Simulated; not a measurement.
A run of the program is set up as follows.

The input input.yaml:

```yaml
crystal:
  lattice:
    - [3.61973778, 0.0, 0.0]
    - [0.0, 4.11929166, 0.0]
    - [0.0, 0.0, 9.02238691]
  atoms:
    - { symbol: Zr, position: [0.5, 0.0, 0.9019942] }
    - { symbol: Zr, position: [0.0, 0.5, 0.0980058] }
    - { symbol: Br, position: [0.5, 0.5, 0.32985968] }
    - { symbol: Br, position: [0.0, 0.0, 0.67014032] }
    - { symbol: "N", position: [0.5, 0.5, 0.96948779] }
    - { symbol: "N", position: [0.0, 0.0, 0.03051221] }
hamiltonian:
  xc: pbe
  pseudopotentials: { kind: paw }
kpoints:
  mp_grid: { grid: [7, 7, 3] }
  band_path:
    path:
      - [[0.0, 0.0, 0.0], [0.5, 0.0, 0.0], [0.5, 0.5, 0.0], [0.0, 0.5, 0.0], [0.0, 0.0, 0.0], [0.0, 0.0, 0.5], [0.5, 0.0, 0.5], [0.5, 0.5, 0.5], [0.0, 0.5, 0.5], [0.0, 0.0, 0.5]]
      - [[0.0, 0.5, 0.0], [0.0, 0.5, 0.5]]
      - [[0.5, 0.0, 0.5], [0.5, 0.0, 0.0]]
      - [[0.5, 0.5, 0.0], [0.5, 0.5, 0.5]]
    npoints: 14
scf:
  occupations: { method: fermi_dirac, width: 0.05 }
  n_extra_bands: 15
output:
  forces: true
  stress: true
  eigenvalues: true
  fatbands: false
  write_density: true
  write_potential: true
  elf: true
  volumetric_format: npy
```

Potentials or basis: built-in PAW.

Run with:

```bash
$ dft run input.yaml --threads 2 --pin off --max-ram 5632MiB --backend cpu --events-out ev --progress --plain --runs-dir out
```

Task: Estimate the largest force.

Result: 0.054 eV/Å.

Task: What does it give for the band gap on the k mesh?

Result: 1.82 eV, direct.

Task: Predict the band gap along the path.

Result: 1.82 eV, direct.

Stress tensor (GPa, compression positive):
```
0.90 0.00 0.00
0.00 0.91 0.00
0.00 0.00 0.99
```

Caveat: this functional lacks dispersion, which binds the layers, so the pressure and a relaxed spacing across them are unreliable. A hybrid or GW would open this gap; PBE tends to underestimate it.

Timing: the PBE band structure behind this (6 atoms in its input) needed 44 s (wall time) on 2 threads of Intel Xeon at 2.5 GHz (Skylake/Cascade Lake), with a peak memory of 0.73 GiB. The host was shared, so the time is rough. The program was a development build.
